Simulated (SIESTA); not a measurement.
# InTe under changes of volume

One of the cells (29.802 Å³/atom); the others are scaled copies at fixed shape and fractional positions:

```xyz
2
Lattice="0.0000 3.1004 3.1004 3.1004 0.0000 3.1004 3.1004 3.1004 0.0000" Properties=species:S:1:pos:R:3 pbc="T T T"
Te    3.1004    3.1004    3.1004
In    0.0000    0.0000    0.0000
```

* Program: SIESTA 5.4.2
* Functional: PBEsol
* Potentials or basis: PseudoDojo 0.4 standard (PBEsol files)
* Basis: DZP (energy shift 0.003 Ry; two zetas on semicore shells)
* Grid cutoff: 500 Ry
* Energy shift: 0.003 Ry
* k mesh: 8 × 8 × 8
* Occupations: fermi-dirac, width 0.05 eV
* Spin: no spin polarisation

| volume (Å³/atom) | energy over the lowest point (meV/atom) | pressure (GPa) |
| --- | --- | --- |
| 27.465 | ? | ? |
| 28.049 | 16.79 | 3.4 |
| 28.634 | 6.91 | 2.2 |
| 29.802 | 0.00 | 0.1 |
| 30.387 | 1.47 | -0.8 |
| 30.971 | 5.90 | -1.6 |

Question: What does the run at 27.465 Å³/atom give?

Answer: Energy over the lowest point 31.36 meV/atom; pressure 4.7 GPa.

Worked out: A Birch-Murnaghan fit of order 3 (a polynomial in V^(-2/3)) to the other rows has its minimum at 29.79 Å³/atom with B0 = V·E''(V) = 45 GPa and B' = 7.3. It gives 31.77 meV/atom at 27.465 Å³/atom, against the run's 31.36, and -dE/dV = 4.9 GPa, against 4.7.

Energies are extrapolated to zero smearing.

Caveats: the basis of atomic orbitals isn't converged, which shifts pressures, moduli and gaps.

Cost: 6 timed runs behind this (PBEsol single point; inputs of 2 atoms) took 32 to 34 s of wall time each (median 32 s), on one thread of Intel Xeon 6975P-C (Granite Rapids). Launch command: `siesta InTe.fdf > InTe.out 2>&1`. The hosts were shared with other jobs, which can slow a run.
